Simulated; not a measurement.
**CuNi under changes of volume**

One of the cells (10.826 Å³/atom); the others are scaled copies at fixed shape and fractional positions:

```
Cu Ni
1.0
     1.23899    0.71533    4.07152
    -1.23899    0.71533    4.07152
     0.00000   -1.43066    4.07152
Cu Ni
1 1
Direct
  0.00000 0.00000 0.00000
  0.50000 0.50000 0.50000
```

The cell comes from a database or a generator and needn't be the stable form of this composition.

| Property | Result |
| --- | --- |
| Program | unnamed code |
| Functional | PBEsol |
| Potentials or basis | all-electron LAPW, scalar-relativistic |
| Cutoff | 317 eV (chosen from the basis error) |
| Basis error allowed | 0.001 eV/atom |
| k mesh | 12 × 12 × 12 |
| Occupations | fermi-dirac, width 0.05 eV |
| Spin | collinear spin, ferromagnetic start |
| Starting moments | [0.6, 1.0] μB |

| volume (Å³/atom) | energy over the lowest point (meV/atom) | pressure (GPa) |
| --- | --- | --- |
| 10.176 | 21.24 | 12.7 |
| 10.393 | 7.71 | 7.5 |
| 10.609 | ? | ? |
| 10.826 | 0.00 | -1.3 |
| 11.042 | 4.41 | -5.0 |
| 11.259 | 13.46 | -8.3 |
| 11.475 | 26.70 | -11.2 |

Task: What does the run at 10.609 Å³/atom give?

Result: Energy over the lowest point 0.88 meV/atom; pressure 2.8 GPa.

Worked out: A Birch-Murnaghan fit of order 3 (a polynomial in V^(-2/3)) to the other rows has its minimum at 10.75 Å³/atom with B0 = V·E''(V) = 202 GPa and B' = 4.8 at fixed shape and positions, which overstates the stiffness. It gives 0.90 meV/atom at 10.609 Å³/atom, against the run's 0.88, and -dE/dV = 2.8 GPa, against 2.8.

Energies are extrapolated to zero smearing.

Caveats: the starting moments weren't kept.

Cost: 7 timed runs behind this (PBEsol single point; inputs of 2 atoms) needed 48 to 55 s of wall time each (median 53 s), on 2 threads of Intel Xeon Platinum 8488C (Sapphire Rapids). Launch command: `dft run input.yaml --threads 2 --pin off --max-ram 6144MiB --backend cpu --events-out ev --progress --plain --runs-dir out`. The hosts were shared, so the times are rough. The program was a development build.
